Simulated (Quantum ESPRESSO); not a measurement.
# Nb (Im-3m) in Quantum ESPRESSO: further runs

Aim: see how the results for Nb move with the level of theory and the settings. Levels: PBEsol, LDA, PBE. Tasks: phonon dispersion.

All numbers are computed with Quantum ESPRESSO 7.5; they aren't measurements. Logs are shortened: lines on timing, memory, paths and dates and some standing lists are left out, and cuts for length are marked.

### Step 1. Starting point

Symmetry: Im-3m, No. 229, cubic system. Conventional cell: a = 3.328 Å, b = 3.328 Å, c = 3.328 Å, α = 90.00°, β = 90.00°, γ = 90.00°. Around Nb (site symmetry m-3m) lie 8 Nb at 2.88 Å.

### Step 2. Phonon dispersion, PBEsol

Input file pw.in:

```
&CONTROL
  calculation = 'scf'
  prefix = 'pwscf'
  outdir = './tmp'
  pseudo_dir = './pseudo'
  tprnfor = .true.
  tstress = .true.
  disk_io = 'low'
/
&SYSTEM
  ibrav = 0
  nat = 1
  ntyp = 1
  ecutwfc = 45
  ecutrho = 360
  nbnd = 12
  occupations = 'smearing'
  smearing = 'mv'
  degauss = 0.01469973
/
&ELECTRONS
  conv_thr = 2d-10
  electron_maxstep = 120
  mixing_beta = 0.5
/
ATOMIC_SPECIES
Nb    92.9064 nb_pbesol_v1.uspp.F.UPF
CELL_PARAMETERS angstrom
  -1.6639500000    1.6639500000    1.6639500000
   1.6639500000   -1.6639500000    1.6639500000
   1.6639500000    1.6639500000   -1.6639500000
ATOMIC_POSITIONS crystal
Nb     0.0000000000    0.0000000000    0.0000000000
K_POINTS automatic
10 10 10 0 0 0
```

Input file relax.in:

```
&CONTROL
  calculation = 'vc-relax'
  prefix = 'pwscf'
  outdir = './tmp'
  pseudo_dir = './pseudo'
  tprnfor = .true.
  tstress = .true.
  disk_io = 'low'
  nstep = 40
  forc_conv_thr = 0.0001
  etot_conv_thr = 1d-06
/
&SYSTEM
  ibrav = 0
  nat = 1
  ntyp = 1
  ecutwfc = 45
  ecutrho = 360
  nbnd = 12
  occupations = 'smearing'
  smearing = 'mv'
  degauss = 0.01469973
/
&ELECTRONS
  conv_thr = 2d-10
  electron_maxstep = 120
  mixing_beta = 0.5
/
&IONS
  ion_dynamics = 'bfgs'
/
&CELL
  cell_dynamics = 'bfgs'
  press = 0
  press_conv_thr = 0.2
/
ATOMIC_SPECIES
Nb    92.9064 nb_pbesol_v1.uspp.F.UPF
CELL_PARAMETERS angstrom
  -1.6639500000    1.6639500000    1.6639500000
   1.6639500000   -1.6639500000    1.6639500000
   1.6639500000    1.6639500000   -1.6639500000
ATOMIC_POSITIONS crystal
Nb     0.0000000000    0.0000000000    0.0000000000
K_POINTS automatic
10 10 10 0 0 0
```

Input file scf2.in:

```
&CONTROL
  calculation = 'scf'
  prefix = 'pwscf'
  outdir = './tmp'
  pseudo_dir = './pseudo'
  tprnfor = .true.
  tstress = .true.
  disk_io = 'low'
/
&SYSTEM
  ibrav = 0
  nat = 1
  ntyp = 1
  ecutwfc = 45
  ecutrho = 360
  nbnd = 12
  occupations = 'smearing'
  smearing = 'mv'
  degauss = 0.01469973
/
&ELECTRONS
  conv_thr = 1d-13
  electron_maxstep = 120
  mixing_beta = 0.5
  startingpot = 'file'
  startingwfc = 'file'
/
ATOMIC_SPECIES
Nb    92.9064 nb_pbesol_v1.uspp.F.UPF
CELL_PARAMETERS angstrom
  -1.6335254886    1.6335254886    1.6335254886
   1.6335254886   -1.6335254886    1.6335254886
   1.6335254886    1.6335254886   -1.6335254886
ATOMIC_POSITIONS crystal
Nb     0.0000000000    0.0000000000    0.0000000000
K_POINTS automatic
10 10 10 0 0 0
```

Input file ph.in:

```
phonon_bands of Nb
&INPUTPH
  prefix = 'pwscf'
  outdir = './tmp'
  tr2_ph = 1d-18
  fildyn = 'dyn'
  niter_ph = 90
  alpha_mix(1) = 0.4
  ldisp = .true.
  nq1 = 2
  nq2 = 2
  nq3 = 2
/
```

Input file q2r.in:

```
&INPUT
  fildyn = 'dyn'
  zasr = 'crystal'
  flfrc = 'fc'
/
```

Input file matdyn.in:

```
&INPUT
  asr = 'crystal'
  flfrc = 'fc'
  flfrq = 'freq'
  q_in_cryst_coord = .true.
  flvec = ' '
/
80
 0.0000000000  0.0000000000  0.0000000000
 0.0312500000 -0.0312500000  0.0312500000
 0.0625000000 -0.0625000000  0.0625000000
 0.0937500000 -0.0937500000  0.0937500000
 0.1250000000 -0.1250000000  0.1250000000
 0.1562500000 -0.1562500000  0.1562500000
 0.1875000000 -0.1875000000  0.1875000000
 0.2187500000 -0.2187500000  0.2187500000
 0.2500000000 -0.2500000000  0.2500000000
 0.2812500000 -0.2812500000  0.2812500000
 0.3125000000 -0.3125000000  0.3125000000
 0.3437500000 -0.3437500000  0.3437500000
 0.3750000000 -0.3750000000  0.3750000000
 0.4062500000 -0.4062500000  0.4062500000
 0.4375000000 -0.4375000000  0.4375000000
 0.4687500000 -0.4687500000  0.4687500000
 0.5000000000 -0.5000000000  0.5000000000
 0.4545454545 -0.4545454545  0.5000000000
 0.4090909091 -0.4090909091  0.5000000000
 0.3636363636 -0.3636363636  0.5000000000
 0.3181818182 -0.3181818182  0.5000000000
 0.2727272727 -0.2727272727  0.5000000000
 0.2272727273 -0.2272727273  0.5000000000
 0.1818181818 -0.1818181818  0.5000000000
 0.1363636364 -0.1363636364  0.5000000000
 0.0909090909 -0.0909090909  0.5000000000
 0.0454545455 -0.0454545455  0.5000000000
 0.0000000000  0.0000000000  0.5000000000
 0.0000000000  0.0000000000  0.4583333333
 0.0000000000  0.0000000000  0.4166666667
 0.0000000000  0.0000000000  0.3750000000
 0.0000000000  0.0000000000  0.3333333333
 0.0000000000  0.0000000000  0.2916666667
 0.0000000000  0.0000000000  0.2500000000
 0.0000000000  0.0000000000  0.2083333333
 0.0000000000  0.0000000000  0.1666666667
 0.0000000000  0.0000000000  0.1250000000
 0.0000000000  0.0000000000  0.0833333333
 0.0000000000  0.0000000000  0.0416666667
 0.0000000000  0.0000000000  0.0000000000
 0.0166666667  0.0166666667  0.0166666667
 0.0333333333  0.0333333333  0.0333333333
 0.0500000000  0.0500000000  0.0500000000
 0.0666666667  0.0666666667  0.0666666667
 0.0833333333  0.0833333333  0.0833333333
 0.1000000000  0.1000000000  0.1000000000
 0.1166666667  0.1166666667  0.1166666667
 0.1333333333  0.1333333333  0.1333333333
 0.1500000000  0.1500000000  0.1500000000
 0.1666666667  0.1666666667  0.1666666667
 0.1833333333  0.1833333333  0.1833333333
 0.2000000000  0.2000000000  0.2000000000
 0.2166666667  0.2166666667  0.2166666667
 0.2333333333  0.2333333333  0.2333333333
 0.2500000000  0.2500000000  0.2500000000
 0.2666666667  0.2000000000  0.2666666667
 0.2833333333  0.1500000000  0.2833333333
 0.3000000000  0.1000000000  0.3000000000
 0.3166666667  0.0500000000  0.3166666667
 0.3333333333  0.0000000000  0.3333333333
 0.3500000000 -0.0500000000  0.3500000000
 0.3666666667 -0.1000000000  0.3666666667
 0.3833333333 -0.1500000000  0.3833333333
 0.4000000000 -0.2000000000  0.4000000000
 0.4166666667 -0.2500000000  0.4166666667
 0.4333333333 -0.3000000000  0.4333333333
 0.4500000000 -0.3500000000  0.4500000000
 0.4666666667 -0.4000000000  0.4666666667
 0.4833333333 -0.4500000000  0.4833333333
 0.5000000000 -0.5000000000  0.5000000000
 0.2500000000  0.2500000000  0.2500000000
 0.2222222222  0.2222222222  0.2777777778
 0.1944444444  0.1944444444  0.3055555556
 0.1666666667  0.1666666667  0.3333333333
 0.1388888889  0.1388888889  0.3611111111
 0.1111111111  0.1111111111  0.3888888889
 0.0833333333  0.0833333333  0.4166666667
 0.0555555556  0.0555555556  0.4444444444
 0.0277777778  0.0277777778  0.4722222222
 0.0000000000  0.0000000000  0.5000000000
```

Input file matdyn_dos.in:

```
&INPUT
  asr = 'crystal'
  flfrc = 'fc'
  dos = .true.
  fldos = 'phdos'
  nk1 = 15
  nk2 = 15
  nk3 = 15
  deltaE = 1
  flvec = ' '
  flfrq = ' '
/
```

Input file matdyn_mesh.in:

```
&INPUT
  asr = 'crystal'
  flfrc = 'fc'
  flfrq = 'mesh'
  q_in_cryst_coord = .true.
  flvec = ' '
/
1000
 0.05000000  0.05000000  0.05000000
 0.05000000  0.05000000  0.15000000
 0.05000000  0.05000000  0.25000000
[... 997 further points of the even 10 x 10 x 10 mesh, shifted by half a step ...]
```

Potentials or basis: GBRV 1.5 PBEsol.

Launch:

```sh
$ OMP_NUM_THREADS=1 pw.x -in pw.in > pw.out
$ OMP_NUM_THREADS=1 pw.x -in relax.in > relax.out
$ OMP_NUM_THREADS=1 pw.x -in scf2.in > scf2.out
$ OMP_NUM_THREADS=1 ph.x -in ph.in > ph.out
$ OMP_NUM_THREADS=1 q2r.x -in q2r.in > q2r.out
$ OMP_NUM_THREADS=1 matdyn.x -in matdyn.in > matdyn.out
$ OMP_NUM_THREADS=1 matdyn.x -in matdyn_dos.in > matdyn_dos.out
$ OMP_NUM_THREADS=1 matdyn.x -in matdyn_mesh.in > matdyn_mesh.out
```

pw.out:

```text
This program is part of the open-source Quantum ESPRESSO suite
     for quantum simulation of materials; please cite
         "P. Giannozzi et al., J. Phys.:Condens. Matter 21 395502 (2009);
         "P. Giannozzi et al., J. Phys.:Condens. Matter 29 465901 (2017);
         "P. Giannozzi et al., J. Chem. Phys. 152 154105 (2020);
     in publications or presentations arising from this work. More details at

     Message from routine setup:
     using ibrav=0 with symmetry is DISCOURAGED, use correct ibrav instead

     G-vector sticks info
     --------------------
     sticks:   dense  smooth     PW     G-vecs:    dense   smooth      PW
     Sum         801     399    159                14363     5089    1253

     Using Slab Decomposition

     bravais-lattice index     =            0
     lattice parameter (alat)  =       5.4463  a.u.
     unit-cell volume          =     124.3591 (a.u.)^3
     number of atoms/cell      =            1
     number of atomic types    =            1
     number of electrons       =        13.00
     number of Kohn-Sham states=           12
     kinetic-energy cutoff     =      45.0000  Ry
     charge density cutoff     =     360.0000  Ry
     scf convergence threshold =      2.0E-10
     mixing beta               =       0.5000
     number of iterations used =            8  plain     mixing
     Exchange-correlation= SLA  PW   PSX  PSC
                           (   1   4  10   8   0   0   0)

     celldm(1)=   5.446278  celldm(2)=   0.000000  celldm(3)=   0.000000
     celldm(4)=   0.000000  celldm(5)=   0.000000  celldm(6)=   0.000000

     crystal axes: (cart. coord. in units of alat)
               a(1) = (  -0.577350   0.577350   0.577350 )
               a(2) = (   0.577350  -0.577350   0.577350 )
               a(3) = (   0.577350   0.577350  -0.577350 )

     reciprocal axes: (cart. coord. in units 2 pi/alat)
               b(1) = ( -0.000000  0.866025  0.866025 )
               b(2) = (  0.866025 -0.000000  0.866025 )
               b(3) = (  0.866025  0.866025  0.000000 )

     PseudoPot. # 1 for Nb read from file:
     nb_pbesol_v1.uspp.F.UPF
     Pseudo is Ultrasoft + core correction, Zval = 13.0
     Generated by new atomic code, or converted to UPF format
     Using radial grid of  887 points,  6 beta functions with:
                l(1) =   0
                l(2) =   0
                l(3) =   1
                l(4) =   1
                l(5) =   2
                l(6) =   2
     Q(r) pseudized with  6 coefficients,  rinner =    1.000   1.000   1.000
                                                       1.000   1.000

     atomic species   valence    mass     pseudopotential
     Nb               13.00    92.90640     Nb( 1.00)

     48 Sym. Ops., with inversion, found

   Cartesian axes

     site n.     atom                  positions (alat units)
         1        Nb     tau(   1) = (   0.0000000   0.0000000   0.0000000  )

     number of k points=    47  Marzari-Vanderbilt smearing, width (Ry)=  0.0147
                       cart. coord. in units 2pi/alat
        k(    1) = (   0.0000000   0.0000000   0.0000000), wk =   0.0020000
        k(    2) = (   0.0866025   0.0866025   0.0000000), wk =   0.0240000
        k(    3) = (   0.1732051   0.1732051   0.0000000), wk =   0.0240000
        k(    4) = (   0.2598076   0.2598076   0.0000000), wk =   0.0240000
        k(    5) = (   0.3464102   0.3464102   0.0000000), wk =   0.0240000
        k(    6) = (  -0.4330127  -0.4330127   0.0000000), wk =   0.0120000
[... 39 lines left out ...]
        k(   46) = (  -0.8660254  -0.0866025  -0.0866025), wk =   0.0240000
        k(   47) = (  -0.8660254  -0.8660254  -0.8660254), wk =   0.0020000

     Dense  grid:    14363 G-vectors     FFT dimensions: (  36,  36,  36)

     Smooth grid:     5089 G-vectors     FFT dimensions: (  24,  24,  24)

     Initial potential from superposition of free atoms

     starting charge      12.9975, renormalised to      13.0000
     Starting wfcs are   13 randomized atomic wfcs

     Self-consistent Calculation

     iteration #  1     ecut=    45.00 Ry     beta= 0.50
     Davidson diagonalization with overlap
     ethr =  1.00E-02,  avg # of iterations =  4.1

     Threshold (ethr) on eigenvalues was too large:
     Diagonalizing with lowered threshold

     Davidson diagonalization with overlap
     ethr =  7.75E-04,  avg # of iterations =  1.3

     total energy              =    -117.90875057 Ry
     estimated scf accuracy    <       0.10188046 Ry

     iteration #  2     ecut=    45.00 Ry     beta= 0.50
     Davidson diagonalization with overlap
     ethr =  7.84E-04,  avg # of iterations =  2.0
[... 36 lines left out ...]
     total energy              =    -117.92324430 Ry
     estimated scf accuracy    <          4.1E-10 Ry

     iteration #  8     ecut=    45.00 Ry     beta= 0.50
     Davidson diagonalization with overlap
     ethr =  3.14E-12,  avg # of iterations =  2.7

     End of self-consistent calculation

          k = 0.0000 0.0000 0.0000 (   627 PWs)   bands (ev):

   -36.9351 -12.3108 -12.3108 -12.3108  11.4591  17.7298  17.7298  17.7298
    20.5632  20.5632  31.4681  31.4681

          k = 0.0866 0.0866 0.0000 (   635 PWs)   bands (ev):

   -36.9139 -12.4412 -12.3507 -12.3119  11.8537  17.4919  17.6593  18.1125
    20.2396  20.5679  31.7666  32.1541
[... 8 lines left out ...]
   -36.7880 -13.1650 -12.5782 -12.3181  13.7276  16.3381  17.4252  20.2394
    20.8272  20.8678  30.8588  32.1436

          k = 0.3464 0.3464 0.0000 (   642 PWs)   bands (ev):

   -36.7307 -13.4704 -12.6770 -12.3210  13.8108  15.9124  18.6093  20.5787
    21.1041  22.6680  29.4550  30.0690

          k =-0.4330-0.4330 0.0000 (   630 PWs)   bands (ev):

   -36.7086 -13.5842 -12.7141 -12.3221  13.7188  15.7603  19.5333  20.5836
    21.2492  23.5884  28.8747  29.0860

          k = 0.1732 0.0866 0.0866 (   638 PWs)   bands (ev):

   -36.8753 -12.6686 -12.3962 -12.3430  12.5665  17.1974  17.2946  18.9304
    19.8459  20.7149  32.3176  32.9952

          k = 0.2598 0.1732 0.0866 (   629 PWs)   bands (ev):
[... 71 lines left out ...]
   -36.8388 -12.7745 -12.4961 -12.4137  13.1964  17.2707  17.4217  18.9365
    19.0794  21.2383  32.7343  33.4957

          k = 0.5196 0.3464 0.3464 (   637 PWs)   bands (ev):

   -36.6903 -13.1258 -13.1258 -12.5886  15.3576  16.6157  16.6157  21.2135
    21.2135  26.8915  28.2274  28.2274

          k =-0.0000-0.1732 0.3464 (   641 PWs)   bands (ev):

   -36.7708 -13.1469 -12.6228 -12.4125  14.0710  16.7151  17.0810  19.4115
    20.7402  21.4643  31.0246  32.7803

          k = 0.0866-0.0866 0.3464 (   632 PWs)   bands (ev):

   -36.7793 -13.0230 -12.6204 -12.4774  14.1497  16.7490  17.3035  18.7536
    20.2387  21.5974  31.6841  33.6120

          k = 0.0000-0.2598 0.4330 (   633 PWs)   bands (ev):
[... 36 lines left out ...]
   -36.6927 -13.1517 -12.9339 -12.7610  15.9318  15.9714  16.8184  21.2874
    21.3645  26.7341  27.8255  29.5433

          k = 0.0000 0.0000 0.3464 (   623 PWs)   bands (ev):

   -36.7884 -12.8409 -12.6054 -12.6054  14.0441  17.3617  17.9076  17.9076
    19.1185  21.6914  32.4444  34.3000

          k =-0.0000-0.0866 0.4330 (   630 PWs)   bands (ev):

   -36.7254 -13.1047 -12.7376 -12.6482  14.8201  16.3101  17.7608  18.6317
    20.4776  21.9938  31.3627  34.3195

          k = 0.0000-0.1732 0.5196 (   622 PWs)   bands (ev):

   -36.6739 -13.3541 -12.8422 -12.6380  14.8030  16.1863  17.4559  19.0608
    22.3189  23.1204  30.0185  32.9740

          k = 0.0866-0.0866 0.5196 (   628 PWs)   bands (ev):
[... 11 lines left out ...]
   -36.6372 -13.3479 -13.0221 -12.6970  14.9544  15.6063  17.5041  19.7913
    22.2606  25.3364  28.6680  30.6638

          k =-0.6928-0.1732-0.1732 (   640 PWs)   bands (ev):

   -36.6232 -13.2284 -13.2284 -12.6987  15.2148  15.2148  17.2132  21.3418
    21.3418  27.6839  28.1060  28.1060

          k =-0.0000-0.0000 0.5196 (   627 PWs)   bands (ev):

   -36.6689 -13.1054 -12.8762 -12.8762  15.1622  15.4410  18.9515  18.9515
    20.6231  22.3727  32.3034  33.3474

          k = 0.0000-0.0866 0.6062 (   639 PWs)   bands (ev):

   -36.6227 -13.2500 -12.9858 -12.9088  14.7672  15.0524  19.1874  19.5376
    22.0609  23.7292  30.2388  31.1013

          k =-0.8660-0.1732-0.1732 (   640 PWs)   bands (ev):
[... 16 lines left out ...]
   -36.5649 -13.2245 -13.1418 -13.1069  13.9911  14.0655  21.3443  21.5300
    22.9071  26.1137  26.9539  27.6922

          k =-0.8660-0.8660-0.8660 (   682 PWs)   bands (ev):

   -36.5496 -13.1852 -13.1852 -13.1852  13.7528  13.7528  22.8403  22.8403
    22.8403  26.2064  26.2064  26.2064

     the Fermi energy is    17.3840 ev

!    total energy              =    -117.92324430 Ry
     estimated scf accuracy    <          5.2E-11 Ry
     smearing contrib. (-TS)   =      -0.00023413 Ry
     internal energy E=F+TS    =    -117.92301018 Ry

     The total energy is F=E-TS. E is the sum of the following terms:
     one-electron contribution =     -17.01172175 Ry
     hartree contribution      =      15.17065328 Ry
     xc contribution           =     -18.28450196 Ry
     ewald contribution        =     -97.79743974 Ry

     convergence has been achieved in   8 iterations

     Forces acting on atoms (cartesian axes, Ry/au):

     atom    1 type  1   force =     0.00000000    0.00000000    0.00000000

     Total force =     0.000000     Total SCF correction =     0.000000

     Computing stress (Cartesian axis) and pressure

          total   stress  (Ry/bohr**3)                   (kbar)     P=      -85.89
  -0.00058389  -0.00000000  -0.00000000          -85.89       -0.00       -0.00
  -0.00000000  -0.00058389  -0.00000000           -0.00      -85.89       -0.00
  -0.00000000  -0.00000000  -0.00058389           -0.00       -0.00      -85.89

=------------------------------------------------------------------------------=
   JOB DONE.
=------------------------------------------------------------------------------=
```

Run time: 8.7 min. Hardware: 1 thread of Intel Xeon at 2.50GHz (Skylake/Cascade Lake), shared host; peak memory 0.09 GiB.

What came out:

- Free energy: -1604.4532 eV
- Relaxed volume: 17.44 Å³/atom
- Relaxed cell: a = 2.829 Å, b = 2.829 Å, c = 2.829 Å, α = 109.47°, β = 109.47°, γ = 109.47°
- Space group after relaxing (to 0.05 Å): Im-3m (No. 229)
- Pressure after relaxing: 0.0 GPa
- Band gap on the k mesh: none (metal or under the smearing width)
- Highest phonon frequency: 205 cm⁻¹
- Zero-point energy: 0.024 eV/atom

The path:
```
step  energy change (eV)  largest force (eV/Å)  pressure (GPa)  volume (Å³)
   1              0.0000                0.0000           -8.59        18.43
   2             -0.0265                0.0000           -1.87        17.63
   3             -0.0276                0.0000            0.12        17.42
   4             -0.0276                0.0000            0.00        17.44
```

Final structure:
```
Nb
1.0
    -1.63353    1.63353    1.63353
     1.63353   -1.63353    1.63353
     1.63353    1.63353   -1.63353
Nb
1
Direct
  0.00000 0.00000 0.00000
```

Phonon frequencies in cm⁻¹ (negative: imaginary):
```tsv
q point	frequencies
(0.000, 0.000, 0.000)	0 0 0
(0.219, -0.219, 0.219)	110 128 128
(0.438, -0.438, 0.438)	199 201 201
(0.273, -0.273, 0.500)	170 180 180
(0.000, 0.000, 0.458)	105 138 139
(0.000, 0.000, 0.167)	53 69 70
(0.050, 0.050, 0.050)	44 44 55
(0.167, 0.167, 0.167)	110 110 129
(0.283, 0.150, 0.283)	116 126 126
(0.400, -0.200, 0.400)	167 176 176
(0.250, 0.250, 0.250)	121 121 121
(0.056, 0.056, 0.444)	107 138 138
```

Phonon frequencies at the corners of the path (cm⁻¹, interpolated; i marks imaginary ones):
```tsv
point	frequencies
Γ	0 0 0
H	205 205 205
N	106 139 140
P	121 121 121
```

Phonon states per cell in windows of 10 cm⁻¹ (negative: imaginary):
| from (cm⁻¹) | total |
| --- | --- |
| 0 | 0.00 |
| 10 | 0.00 |
| 20 | 0.00 |
| 30 | 0.01 |
| 40 | 0.02 |
| 50 | 0.03 |
| 60 | 0.05 |
| 70 | 0.07 |
| 80 | 0.10 |
| 90 | 0.14 |
| 100 | 0.26 |
| 110 | 0.36 |
| 120 | 0.37 |
| 130 | 0.53 |
| 140 | 0.35 |
| 150 | 0.23 |
| 160 | 0.17 |
| 170 | 0.13 |
| 180 | 0.10 |
| 190 | 0.06 |
| 200 | 0.01 |

Harmonic thermodynamics per atom at this volume (zero-point energy 24.1 meV, Debye temperature from the second moment 248 K):
```csv
T (K),free energy (meV),entropy (k_B),heat capacity Cv (k_B)
50,23.6,0.46,1.11
100,19.1,1.64,2.25
200,-3.3,3.42,2.78
298.15,-37.4,4.56,2.90
500,-130.9,6.08,2.96
800,-307.4,7.47,2.99
```

Caveat: the mesh is thin for the phonons of a metal; the q mesh is small, so phonon branches between its points and thermal values are rough.

(Part 1 of 4 ends here.)
